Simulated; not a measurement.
# Ta6Fe7: one candidate structure, part 2 of 3

Where does Ta6Fe7 go from the start given, structure listed in a database for this formula (R-3m, No. 166)?

DFT PBE, scalar-relativistic, plane waves, PAW. Earlier steps stand in the parts before.

### Step 3. A loose first relaxation

The input, input.yaml:

```yaml
crystal:
  lattice:
    - [2.4311705998, 1.4036370002, 8.740902]
    - [-2.4311705998, 1.4036370002, 8.740902]
    - [0.0, -2.8072740004, 8.740902]
  atoms:
    - { symbol: Ta, position: [0.833574, 0.833574, 0.833574] }
    - { symbol: Ta, position: [0.166426, 0.166426, 0.166426] }
    - { symbol: Ta, position: [0.65466267, 0.65466267, 0.65466267], spin: -0.17 }
    - { symbol: Ta, position: [0.34533733, 0.34533733, 0.34533733], spin: -0.17 }
    - { symbol: Ta, position: [0.550624, 0.550624, 0.550624], spin: -0.15 }
    - { symbol: Ta, position: [0.449376, 0.449376, 0.449376], spin: -0.15 }
    - { symbol: Fe, position: [0.0, 0.0, 0.0], spin: 1.48 }
    - { symbol: Fe, position: [0.404733, 0.910102, 0.910102], spin: 1.5 }
    - { symbol: Fe, position: [0.910102, 0.910102, 0.404733], spin: 1.5 }
    - { symbol: Fe, position: [0.910102, 0.404733, 0.910102], spin: 1.5 }
    - { symbol: Fe, position: [0.595267, 0.089898, 0.089898], spin: 1.5 }
    - { symbol: Fe, position: [0.089898, 0.089898, 0.595267], spin: 1.5 }
    - { symbol: Fe, position: [0.089898, 0.595267, 0.089898], spin: 1.5 }
basis:
  ecutwfc: 420
kpoints:
  mp_grid: { grid: [6, 6, 6] }
hamiltonian:
  xc: pbe
scf:
  occupations: { method: gaussian, width: 0.1 }
  lower_state_search: "off"
output:
  forces: true
  stress: true
  eigenvalues: true
  populations: true
magnetization:
  spin_polarized: true
relax:
  adjacent_minimum: "off"
  f_tol: 0.04
  max_steps: 70
  cell: { stress_tol: 0.4 }
```

Run with:

```console
dft run input.yaml --threads 4 --pin off --max-ram 10240MiB --backend cpu --events-out ev --progress --plain --runs-dir out
```

What it wrote:

```text
Warning: RAYON_NUM_THREADS=4 ignored (pool sized by the plan → 4); use --threads N
basis.fft_grid_basis auto: the FFT boxes are laid along the combinations [[1, 0, -1], [0, 1, -1], [0, 0, 1]] of the cell's own vectors, 4.862, 4.862 and 9.181 Å long. The dense box has 36×36×64 points. Along the cell's own vectors, as sized, it would have 64×64×64, 3.16 times as many. Of the 12 symmetry operations that the crystal satisfies within crystal.symmetry.tolerance (time reversal apart; of a slab, those that keep its plane) the dense box along the cell's own vectors carries 12, and the one as laid loses 8 of those. basis.fft_grid_basis: typed keeps the cell's own vectors: state it where this run's energies or levels are differenced outside the engine with another run's, or held beside a run that keeps those vectors.
Engine: dft, x86_64-unknown-linux-gnu
Pseudopotentials: kind: paw
Pseudopotential: Ta, paw, valence charge 13, recommended cutoff 420 eV (normal), Ta.paw
Pseudopotential: Fe, paw, valence charge 16, recommended cutoff 420 eV (normal), Fe.paw
Functional definition: PBE
  parameter kappa = 0.804
  parameter beta = 0.06672455060314922
  exchange = pbe_x(kappa = kappa, mu = beta*pi^2/3)
  correlation = pbe_c(beta = beta)
Crystal: 13 atoms, lattice volume = 178.969 Å³
Basis set: ecut = 420 eV, 3485 PW (Γ), FFT grids on a1−a3, a2−a3, a3, exchange–correlation on 72×72×128 points (8 copies of the dense FFT grid, shifted against one another)
Bands: 121, of which v1, the nominal top of the filled ones, is band 95 counted from 1 (94 counted from 0)
Symmetry: 12 space group operations
Space group: R-3m (ITA 166), of the structure as read, at distance tolerance 5.6e-5 Å
Magnetic group: BNS 166.97 (UNI 1327), of the structure as read, at distance tolerance 5.6e-5 Å
k-points: 32 of 216
Non-local potential: Ta, projectors of the file, l = 0: 3, l = 1: 2, l = 2: 2, l = 3: 1
Non-local potential: Fe, projectors of the file, l = 0: 3, l = 1: 2, l = 2: 3, l = 3: 1
PAW form: soft (Blöchl's): semilocal exchange-correlation on the pseudo side does not see the compensation charge
PAW one-centre angular grid: Ta, 590 points (default); XC on 64 Gauss nodes
PAW one-centre angular grid: Fe, 590 points (default); XC on 64 Gauss nodes
Initial density: superposition of atomic densities (chi_scale 0.1, normalization cell)
Starting moments: Σ|m| = 11.12 μB on 11 of 13 sites
Initial wavefunctions: pseudopotential atomic-orbital guess
Functional: x = pbe(κ = 0.804, μ = 0.2195149727645171), c = pbe(β = 0.06672455060314922)
SCF iter   1: F=—  HF=-90965.845135 eV  |F-HF|=—  |Δ(HF+E_count)|=         —  Δρ=7.34e-2 (↑4.04e-2 ↓7.34e-2)  dr2=5.88e1  dr2_m=1.35e0  M=6.153 μB ∫|m|=7.987 μB  β_m=0.30  ethr=3.10e-3  ⟨swp⟩=4.9  Hψ=23900  notcnv=0  defer=37
preconditioner: auto → Kerker (q_TF=auto, 2.756 Å⁻¹)  [metal: Δε(μ)=0.003 eV  Ē_g=5.183 eV  σ=0.100 eV  W_gap=0.02  n_scr=60 (ndim 8)  ℏωp=25.7 eV  f_vac=0.000  D(μ)=12.95/eV (n_scr^D=142)]
spin=Collinear: Kerker preconditioning applied to the charge; magnetization (m = ρ↑ − ρ↓) channel mixes plain (no charge-response kernel on spin).
SCF iter   2: F=—  HF=-90962.668268 eV  |F-HF|=—  |Δ(HF+E_count)|=    3.18e0  Δρ=6.45e-2 (↑6.45e-2 ↓5.58e-2)  dr2=1.58e1  dr2_m=1.78e-1  M=7.984 μB ∫|m|=9.224 μB  β_m=0.30  ethr=3.10e-3  ⟨swp⟩=3.0  Hψ=12153  notcnv=0  defer=1000
SCF iter   3: F=—  HF=-90961.040706 eV  |F-HF|=—  |Δ(HF+E_count)|=    1.63e0  Δρ=2.56e-2 (↑2.13e-2 ↓2.56e-2)  dr2=1.10e1  dr2_m=1.20e-1  M=7.290 μB ∫|m|=8.906 μB  β_m=0.30  ethr=3.10e-3  ⟨swp⟩=3.2  Hψ=10665  notcnv=0  defer=1002
SCF iter   4: F=—  HF=-90959.609502 eV  |F-HF|=—  |Δ(HF+E_count)|=    1.43e0  Δρ=1.22e-2 (↑7.08e-3 ↓1.22e-2)  dr2=6.29e-1  dr2_m=7.91e-2  M=8.070 μB ∫|m|=9.656 μB  β_m=0.30  ethr=3.10e-3  ⟨swp⟩=2.5  Hψ=12274  notcnv=0  defer=978
SCF iter   5: F=—  HF=-90959.572669 eV  |F-HF|=—  |Δ(HF+E_count)|=   3.68e-2  Δρ=7.42e-3 (↑5.62e-3 ↓7.42e-3)  dr2=9.59e-2  dr2_m=4.50e-2  M=7.997 μB ∫|m|=9.715 μB  β_m=1.00  ethr=3.31e-4  ⟨swp⟩=2.1  Hψ=9854  notcnv=0  defer=981
SCF iter   6: F=—  HF=-90959.599272 eV  |F-HF|=—  |Δ(HF+E_count)|=   2.66e-2  Δρ=7.71e-3 (↑6.88e-3 ↓7.71e-3)  dr2=3.75e-1  dr2_m=1.28e-2  M=8.058 μB ∫|m|=10.026 μB  β_m=1.00  ethr=5.05e-5  ⟨swp⟩=2.0  Hψ=10195  notcnv=0  defer=981
SCF iter   7: F=—  HF=-90959.596023 eV  |F-HF|=—  |Δ(HF+E_count)|=   3.25e-3  Δρ=2.16e-3 (↑2.16e-3 ↓1.59e-3)  dr2=7.05e-3  dr2_m=3.49e-3  M=8.067 μB ∫|m|=10.176 μB  β_m=1.00  ethr=5.05e-5  ⟨swp⟩=2.0  Hψ=9635  notcnv=0  defer=981
SCF iter   8: F=—  HF=-90959.611469 eV  |F-HF|=—  |Δ(HF+E_count)|=   1.54e-2  Δρ=2.01e-3 (↑2.01e-3 ↓7.69e-4)  dr2=1.50e-2  dr2_m=1.29e-3  M=8.088 μB ∫|m|=10.274 μB  β_m=0.30  ethr=3.71e-6  ⟨swp⟩=2.0  Hψ=9671  notcnv=0  defer=981
Mixer restart at iter 8: flushing history
spin-set hold released at iteration 8 (site moments contracting): the magnetisation degrees of freedom join the quasi-Newton model from the next iteration; the mixer history was flushed
SCF iter   9: F=—  HF=-90959.622606 eV  |F-HF|=—  |Δ(HF+E_count)|=   1.11e-2  Δρ=2.16e-3 (↑1.32e-3 ↓2.16e-3)  dr2=7.60e-3  dr2_m=3.57e-3  M=8.158 μB ∫|m|=10.354 μB  β_m=0.54  ethr=3.71e-6  ⟨swp⟩=2.0  Hψ=9265  notcnv=0  defer=981
SCF iter  10: F=—  HF=-90959.635519 eV  |F-HF|=—  |Δ(HF+E_count)|=   1.29e-2  Δρ=3.75e-3 (↑3.75e-3 ↓3.36e-3)  dr2=8.48e-2  dr2_m=3.34e-3  M=8.163 μB ∫|m|=10.423 μB  β_m=0.39  ethr=3.71e-6  ⟨swp⟩=2.0  Hψ=12867  notcnv=0  defer=981  recentre
SCF iter  11: F=—  HF=-90959.637952 eV  |F-HF|=—  |Δ(HF+E_count)|=   2.43e-3  Δρ=4.41e-3 (↑4.41e-3 ↓3.07e-3)  dr2=1.00e-1  dr2_m=4.76e-3  M=8.234 μB ∫|m|=10.495 μB  β_m=0.19  ethr=3.71e-6  ⟨swp⟩=2.1  Hψ=13887  notcnv=0  defer=961
SCF iter  12: F=—  HF=-90959.638355 eV  |F-HF|=—  |Δ(HF+E_count)|=   4.03e-4  Δρ=2.36e-3 (↑1.25e-3 ↓2.36e-3)  dr2=4.40e-3  dr2_m=5.20e-3  M=8.303 μB ∫|m|=10.617 μB  β_m=0.22  ethr=3.71e-6  ⟨swp⟩=2.0  Hψ=13075  notcnv=0  defer=950
SCF iter  13: F=—  HF=-90959.639654 eV  |F-HF|=—  |Δ(HF+E_count)|=   1.30e-3  Δρ=8.02e-4 (↑7.03e-4 ↓8.02e-4)  dr2=4.34e-4  dr2_m=8.87e-4  M=8.359 μB ∫|m|=10.744 μB  β_m=0.51  ethr=2.32e-6  ⟨swp⟩=2.0  Hψ=9202  notcnv=0  defer=935
SCF iter  14: F=—  HF=-90959.640299 eV  |F-HF|=—  |Δ(HF+E_count)|=   6.45e-4  Δρ=4.34e-4 (↑2.72e-4 ↓4.34e-4)  dr2=4.08e-4  dr2_m=1.40e-4  M=8.428 μB ∫|m|=10.894 μB  β_m=0.76  ethr=2.29e-7  ⟨swp⟩=2.0  Hψ=11068  notcnv=0  defer=935
SCF iter  15: F=—  HF=-90959.640402 eV  |F-HF|=—  |Δ(HF+E_count)|=   1.03e-4  Δρ=3.02e-4 (↑3.02e-4 ↓2.02e-4)  dr2=2.33e-4  dr2_m=6.24e-5  M=8.425 μB ∫|m|=10.900 μB  β_m=0.88  ethr=2.15e-7  ⟨swp⟩=2.0  Hψ=8668  notcnv=0  defer=935
SCF iter  16: F=—  HF=-90959.640445 eV  |F-HF|=—  |Δ(HF+E_count)|=   4.35e-5  Δρ=2.42e-4 (↑2.15e-4 ↓2.42e-4)  dr2=4.14e-4  dr2_m=1.03e-5  M=8.438 μB ∫|m|=10.930 μB  β_m=0.94  ethr=1.23e-7  ⟨swp⟩=2.0  Hψ=10571  notcnv=0  defer=935
SCF iter  17: F=—  HF=-90959.640439 eV  |F-HF|=—  |Δ(HF+E_count)|=   6.47e-6  Δρ=1.15e-4 (↑1.15e-4 ↓1.11e-4)  dr2=1.03e-4  dr2_m=2.73e-6  M=8.439 μB ∫|m|=10.929 μB  β_m=0.95  ethr=1.23e-7  ⟨swp⟩=1.2  Hψ=7037  notcnv=0  defer=935
SCF iter  18: F=—  HF=-90959.640434 eV  |F-HF|=—  |Δ(HF+E_count)|=   4.98e-6  Δρ=2.15e-4 (↑1.32e-4 ↓2.15e-4)  dr2=2.34e-4  dr2_m=3.49e-6  M=8.436 μB ∫|m|=10.928 μB  β_m=0.65  ethr=5.41e-8  ⟨swp⟩=2.0  Hψ=9212  notcnv=0  defer=935
SCF iter  19: F=—  HF=-90959.640440 eV  |F-HF|=—  |Δ(HF+E_count)|=   5.65e-6  Δρ=4.54e-5 (↑3.65e-5 ↓4.54e-5)  dr2=1.32e-5  dr2_m=1.60e-7  M=8.437 μB ∫|m|=10.927 μB  β_m=0.66  ethr=5.41e-8  ⟨swp⟩=2.0  Hψ=8172  notcnv=0  defer=935
SCF iter  20: F=—  HF=-90959.640251 eV  |F-HF|=—  |Δ(HF+E_count)|=   1.88e-4  Δρ=1.05e-5 (↑7.94e-6 ↓1.05e-5)  dr2=6.29e-7  dr2_m=1.51e-8  M=8.438 μB ∫|m|=10.928 μB  β_m=0.83  ethr=6.93e-9  ⟨swp⟩=1.2  Hψ=7552  notcnv=0  defer=935
iter 21 did not close the SCF: its close was put off until two iterations running show no level that it waits for move by more than its bar (scf_convergence_deferred on its scf_iter line)
SCF iter  21: F=-90959.640251 eV  HF=-90959.640251 eV  |F-HF|=4.86e-9  |Δ(HF+E_count)|=   1.31e-8  Δρ=1.39e-6 (↑1.01e-6 ↓1.39e-6)  dr2=6.39e-9  dr2_m=1.15e-9  M=8.438 μB ∫|m|=10.928 μB  β_m=0.90  ethr=5.26e-11  ⟨swp⟩=9.5  Hψ=31553  notcnv=0
iter 22 did not close the SCF: its close was put off until two iterations running show no level that it waits for move by more than its bar (scf_convergence_deferred on its scf_iter line)
SCF iter  22: F=-90959.640251 eV  HF=-90959.640251 eV  |F-HF|=3.03e-9  |Δ(HF+E_count)|=   1.82e-9  Δρ=6.59e-7 (↑6.59e-7 ↓6.34e-7)  dr2=3.26e-9  dr2_m=1.07e-10  M=8.438 μB ∫|m|=10.928 μB  β_m=0.93  ethr=3.37e-12  ⟨swp⟩=1.0  Hψ=17597  notcnv=0
SCF iter  23: F=-90959.640251 eV  HF=-90959.640251 eV  |F-HF|=1.85e-9  |Δ(HF+E_count)|=  1.02e-10  Δρ=5.27e-7 (↑4.63e-7 ↓5.27e-7)  dr2=1.95e-9  dr2_m=2.87e-11  M=8.438 μB ∫|m|=10.928 μB  ethr=1.72e-12  ⟨swp⟩=1.0  Hψ=15585  notcnv=0
SCF 1 converged in 23 iterations: F = -90959.640251 eV  dr2 = 1.95e-9
relax step   1: F+E_penalty+E_count = -90959.64025135 eV  Δ(F+E_penalty+E_count) = +0.000e0 eV  max|allowed force component| = 5.144e-1 eV/Å  Δτ_max = 0.0000 Å  P = +4.828 GPa  Ω = 178.969 Å³  (23 SCF iters, dr2 threshold 1.00e-7 eV, accepted)
[... 25 lines left out ...]
relax step   2: F+E_penalty+E_count = -90959.74783665 eV  Δ(F+E_penalty+E_count) = -1.076e-1 eV  max|allowed force component| = 2.986e-1 eV/Å  Δτ_max = 0.0357 Å  P = -1.904 GPa  Ω = 184.397 Å³  energy of the carried Pulay correction = -2.799e-3 eV  (15 SCF iters, dr2 threshold 1.30e-6 eV, accepted)
[... 18 lines left out ...]
relax step   3: F+E_penalty+E_count = -90959.77504012 eV  Δ(F+E_penalty+E_count) = -2.720e-2 eV  max|allowed force component| = 1.508e-1 eV/Å  Δτ_max = 0.0129 Å  P = -0.229 GPa  Ω = 182.898 Å³  energy of the carried Pulay correction = -2.034e-3 eV  (12 SCF iters, dr2 threshold 1.30e-6 eV, accepted)
[... 14 lines left out ...]
relax step   4: F+E_penalty+E_count = -90959.77986305 eV  Δ(F+E_penalty+E_count) = -4.823e-3 eV  max|allowed force component| = 8.048e-3 eV/Å  Δτ_max = 0.0095 Å  P = -0.039 GPa  Ω = 182.702 Å³  energy of the carried Pulay correction = -1.934e-3 eV  (9 SCF iters, dr2 threshold 1.30e-6 eV, accepted)
[... 15 lines left out ...]
relax step   5: F+E_penalty+E_count = -90959.78229598 eV  Δ(F+E_penalty+E_count) = -2.433e-3 eV  max|allowed force component| = 8.100e-3 eV/Å  Δτ_max = 0.0000 Å  P = -0.018 GPa  Ω = 182.702 Å³  stress off target by 3.12e-2 GPa  SCF on the basis re-selected at this cell (its energy is not comparable with the rows above)  (10 SCF iters)
basis re-selected at this cell: Δ(F+E_penalty+E_count) = -2.433e-3 eV, ΔP = +0.021 GPa vs the last step (what re-selecting the basis moved, of the pressure what is left beyond the Pulay correction that the steps carried, after the strain that the cell walked since its last selection, with what the two solves' SCF thresholds leave and, on support functions, any second-order correction that the steps lacked; it is no measure of the basis error at this ecutwfc). This SCF's stress stands 3.12e-2 GPa from its target on what of the cell is left free (relax.cell.stress_tol is 4.00e-1 GPa) and its largest allowed force component is 8.10e-3 eV/Å (relax.f_tol is 4.00e-2 eV/Å): within both
SCF converged after 10 iterations
Magnetization: 8.7511 μB (99.3756 up, 90.6244 down)
Absolute magnetization: 11.5522 μB (∫|ρ↑−ρ↓|, with the PAW one-centre terms)
Spin contamination: 0.7329 ħ² per cell (⟨S²⟩ above its minimum at these occupations)
Per-site moments (μB) at R_I (Å): [(-0.05243804092245373, 1.157318482368843), (-0.05243804092245451, 1.157318482368843), (-0.17752817226048268, 1.1373947663445076), (-0.1775281722604817, 1.1373947663445059), (-0.14758718508891613, 1.0944715236917144), (-0.14758718508891633, 1.0944715236917144), (1.230018275013888, 1.0085200156586562), (1.4613741045267186, 1.0018899347082837), (1.461374104526719, 1.001889934708284), (1.4613741045267188, 1.0018899347082837), (1.4613741045267188, 1.0018899347082837), (1.4613741045267197, 1.001889934708284), (1.461374104526719, 1.0018899347082837)]
Free energy (F): -90959.782296 eV
Harris-Foulkes:  -90959.782296 eV  (|F-HF|=3.20e-10)
Internal energy: -90959.728897 eV  (E = F + TS)
E sigma→0 (E₀):  -90959.755596 eV
Entropy (-TS):   -0.053399 eV (-4.108 meV/atom)
Fermi energy:    19.456505 eV
--- Per-component energies (eV) ---
  E_band       = -2004.586659
  E_kinetic    = 4661.460933
  E_local      = -20534.137599  (includes V_loc(G=0)·N_el)
  E_nonlocal   = 1586.089657
  E_hartree    = 8662.162776
  E_xc         = -2143.896724
  E_vxc        = -2297.542115  (∫ρ·V_xc dr)
  E_paw        = -59926.868454  (= ΣΔE_a)
  E_vpaw       = -2744.787913  (= ΣTr[D̂ρ^β])
  E_aug_tail   = 0.006899  (compensation charges beyond the density's cutoff)
  E_ewald      = -23264.546385
  E_smearing   = -0.053399  (= −TS)
  E_closure    = -0.000000  (closes the sum)
  Σ components = -90959.782296   (vs F -90959.782296, Δ=0.00e0)
--- Forces (eV/Å), atoms counted from 1 ---
  atom   1  Ta    -0.00000000     0.00000000     0.00506053
  atom   2  Ta     0.00000000    -0.00000000    -0.00506053
  atom   3  Ta     0.00000000    -0.00000000    -0.00368410
  atom   4  Ta    -0.00000000     0.00000000     0.00368410
  atom   5  Ta     0.00000000    -0.00000000    -0.00810037
  atom   6  Ta    -0.00000000     0.00000000     0.00810037
  atom   7  Fe     0.00000000    -0.00000000    -0.00000000
  atom   8  Fe    -0.00172169    -0.00099402    -0.00172194
  atom   9  Fe     0.00000000     0.00198803    -0.00172194
  atom  10  Fe     0.00172169    -0.00099402    -0.00172194
  atom  11  Fe     0.00172169     0.00099402     0.00172194
  atom  12  Fe    -0.00000000    -0.00198803     0.00172194
  atom  13  Fe    -0.00172169     0.00099402     0.00172194
  max |Σ_I F_I| component: 2.60e-18 eV/Å
--- Stress (GPa, compression-positive) ---
       -0.031191      -0.000000      -0.000000
       -0.000000      -0.031191       0.000000
       -0.000000       0.000000       0.007827
  P = ⅓ Tr σ = -0.0182 GPa (-0.182 kbar)
--- Band table (eV; the first three rows and the last of 64) ---
  k-point 0 ↑: bands = ["-68.4194", "-68.4166", "-68.3578", "-68.3578", "-68.3578", "-68.3578", "-68.2430", "-48.3496", "-48.2872", "-48.1365", "-48.0377", "-47.9067", "-47.8476", "-34.7384", "-34.7180", "-34.5283", "-34.5283", "-34.5239", "-34.5239", "-34.4708", "-34.4160", "-34.4070", "-34.4070", "-34.3661", "-34.3661", "-34.3026", "-34.3026", "-34.2935", "-34.2935", "-34.2873", "-34.2873", "-34.2513", "-34.2513", "-34.1906", "-15.0847", "-15.0267", "-15.0267", "-14.9348", "-14.9348", "-14.9309", "-14.6637", "-14.6247", "-14.6247", "-14.5768", "-14.5768", "-14.5717", "-14.4949", "-14.3661", "-14.3661", "-14.1725", "-14.1725", "-14.0055", "10.8994", "13.0990", "13.2108", "14.5604", "14.9393", "15.0941", "15.0941", "15.2835", "15.3225", "15.3225", "15.4293", "15.7272", "16.0821", "16.0821", "16.1792", "16.1792", "16.5959", "16.5959", "16.6344", "16.7646", "16.7646", "17.1603", "17.1603", "17.3166", "17.5215", "17.5215", "17.7158", "17.7158", "17.8346", "17.8346", "17.9502", "18.2374", "18.2374", "18.2742", "18.2742", "18.3081", "18.3400", "18.3905", "18.5017", "18.5017", "18.5307", "18.5307", "18.6445", "18.6445", "18.9457", "19.0207", "19.3674", "19.3674", "19.7550", "19.7550", "19.9533", "19.9534", "20.3901", "20.3901", "20.5709", "20.5709", "20.6369", "20.8995", "20.9876", "20.9876", "21.5382", "21.5382", "22.6612", "23.5055", "23.5055", "23.6804", "23.6804", "23.8385", "23.8385"]
[... 3 lines left out ...]
--- Relaxed structure (4 steps of the walk, 4 accepted, 1 SCFs on fresh bases) ---
  F+E_penalty+E_count = -90959.78229598 eV   max|allowed force component| = 8.100e-3 eV/Å   (the final SCF, on the basis selected at the relaxed cell)
  cell:  # Å, volume = 182.7024 Å³
    - [2.429356670821798, 1.4025897278565773, 8.936572305793252]
    - [-2.429356670821798, 1.4025897278565773, 8.936572305793252]
    - [-1.8872487525700785e-34, -2.8051794557131564, 8.936572305793252]
  atoms:
    - { symbol: Ta, position: [0.8342611505856049, 0.8342611505856049, 0.8342611505856048] }
    - { symbol: Ta, position: [0.16573884941439515, 0.16573884941439515, 0.16573884941439512] }
    - { symbol: Ta, position: [0.652829443661364, 0.652829443661364, 0.6528294436613638] }
    - { symbol: Ta, position: [0.347170556338636, 0.347170556338636, 0.34717055633863597] }
    - { symbol: Ta, position: [0.5494832584028272, 0.5494832584028272, 0.5494832584028272] }
    - { symbol: Ta, position: [0.4505167415971728, 0.4505167415971728, 0.45051674159717275] }
    - { symbol: Fe, position: [2.2335492512035497e-20, 2.233549251203571e-20, 1.6393773456383662e-20] }
    - { symbol: Fe, position: [0.40796375145775676, 0.9080733662143919, 0.9080733662143919] }
    - { symbol: Fe, position: [0.9080733662143918, 0.9080733662143918, 0.40796375145775693] }
    - { symbol: Fe, position: [0.9080733662143919, 0.40796375145775676, 0.9080733662143919] }
    - { symbol: Fe, position: [0.5920362485422432, 0.09192663378560806, 0.09192663378560814] }
    - { symbol: Fe, position: [0.09192663378560814, 0.09192663378560814, 0.5920362485422431] }
    - { symbol: Fe, position: [0.09192663378560806, 0.5920362485422432, 0.09192663378560814] }
--- Löwdin populations: 13 sites ---
  site symbol       q [e]    m [muB]
     0     Ta     12.9077    -0.0885
     1     Ta     12.9077    -0.0885
     2     Ta     12.9605    -0.2560
     3     Ta     12.9605    -0.2560
     4     Ta     12.9413    -0.2496
     5     Ta     12.9413    -0.2496
     6     Fe     15.7607     1.2437
     7     Fe     15.7566     1.4870
     8     Fe     15.7566     1.4870
     9     Fe     15.7566     1.4870
    10     Fe     15.7566     1.4870
    11     Fe     15.7566     1.4870
    12     Fe     15.7566     1.4870
  spilling = 0.010952 (of n_electrons = 190.000000)
```

Run time: 3.7 min. Hardware: 4 threads of AMD EPYC 7R43 (Zen 3), shared host; peak memory 1.6 GiB.

Step by step:

| step | energy from step 1 (eV/cell) | largest force component (eV/Å) | pressure (GPa) | volume (Å³) |
| --- | --- | --- | --- | --- |
| 1 | 0.0000 | 0.5144 | 4.83 | 178.97 |
| 2 | -0.1076 | 0.2986 | -1.90 | 184.40 |
| 3 | -0.1348 | 0.1508 | -0.23 | 182.90 |
| 4 | -0.1396 | 0.0080 | -0.04 | 182.70 |
| 5 | -0.1420 | 0.0081 | -0.02 | 182.70 |

Step 1 is the start. Step 5 repeats the geometry before it on a plane-wave basis chosen anew for that cell, so its energy need not be comparable with the rows above.

Lengths and angles in the start's conventional setting:

|  | before | after | change |
| --- | --- | --- | --- |
| a (Å) | 4.862 | 4.859 | -0.1 % |
| b (Å) | 4.862 | 4.859 | -0.1 % |
| c (Å) | 26.223 | 26.810 | +2.2 % |
| volume (Å³/atom) | 13.77 | 14.05 | +2.1 % |
| shortest distance (Å) | 2.405 | 2.429 | +1.0 % |
| space group (0.01 Å) | R-3m | R-3m | same |

The run keeps the 12 symmetry operations of the start, so it could not have lowered the symmetry.

Per atom:

```tsv
atom	moment in the atom's sphere (μB)	Löwdin electrons
Ta1	-0.05	12.91
Ta2	-0.05	12.91
Ta3	-0.18	12.96
Ta4	-0.18	12.96
Ta5	-0.15	12.94
Ta6	-0.15	12.94
Fe7	1.23	15.76
Fe8	1.46	15.76
Fe9	1.46	15.76
Fe10	1.46	15.76
Fe11	1.46	15.76
Fe12	1.46	15.76
Fe13	1.46	15.76
```

The Löwdin counts miss 2.08 of the 190 electrons, which the atomic orbitals do not span, so they are no charges.

(Continued in part 3 of 3.)
